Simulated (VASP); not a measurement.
An input for VASP 6.6.1 (Ta2C):

File run.py:

```python
from ase import Atoms
from ase.calculators.vasp import Vasp
from ase.dft.dos import DOS

atoms = Atoms(
    ['Ta', 'Ta', 'C'],
    cell=[[3.1059, 0.0, 0.0], [-1.55295, 2.6897883016, 0.0], [0.0, 0.0, 4.9464]],
    scaled_positions=[[0.66467, 0.330565, 0.752407], [0.326661, 0.666004, 0.248373], [-0.005428, -0.008231, -0.003124]],
    pbc=True,
)
calc = Vasp(
    directory='calc',
    xc='lda',
    pp='LDA',
    setups='recommended',
    prec='Accurate',
    encut=520,
    ediff=1e-06,
    ismear=-5,
    sigma=0.05,
    lreal=False,
    lasph=True,
    nelm=80,
    algo='Normal',
    isif=2,
    lwave=False,
    lcharg=False,
    lmaxmix=4,
    ldautype=2,
    ldauprint=1,
    ivdw=12,
    lorbit=11,
    ldau_luj={'Ta': {'L': 2, 'U': 2, 'J': 0}},
    kpts=[10, 10, 6],
    gamma=True,
)
atoms.calc = calc

print('energy (eV):', atoms.get_potential_energy())
print('free energy (eV):', atoms.get_potential_energy(force_consistent=True))
print('forces (eV/A):')
print(atoms.get_forces())
print('stress (eV/A^3, Voigt):', atoms.get_stress())
print('Fermi level (eV):', calc.get_fermi_level())
dos = DOS(calc, width=0.05, window=(-10, 10), npts=301)
print('E - E_F (eV), DOS (1/eV)')
for e, g in zip(dos.get_energies(), dos.get_dos()):
    print(f'{e:8.3f} {g:10.4f}')
```

Potentials or basis: VASP PAW LDA potentials, release 64 (Ta_pv, C).

Command:

```sh
$ python run.py
```

Q: How does this run end?

A: The run stopped without a result. It printed:

Output:

```text
Traceback (most recent call last):
  ...
ase.calculators.calculator.CalculationFailed: vasp in <dir> returned an error: 1 stderr is in vasp.out
```

OUTCAR:

```text
ENCUT = 520.000000
   EDIFF = 1.00e-06
   PREC = Accurate
   ISIF = 2
   ISMEAR = -5
   LORBIT = 11
   NELM = 80
   IVDW = 12
   LASPH = .TRUE.
   LREAL = .FALSE.
```

Among its messages:

```text
Unsupported xc functional, please specify VDW_S6, VDW_S8, VDW_A1 and VDW_A2 in the INCAR file. ---->  I REFUSE TO CONTINUE WITH THIS SICK JOB ... BYE!!! <----
```

The VASP run behind this (3 atoms in its input) lasted 3 s of wall time on one MPI rank of Intel Xeon 6975P-C (Granite Rapids). The host was shared, so the time is rough.
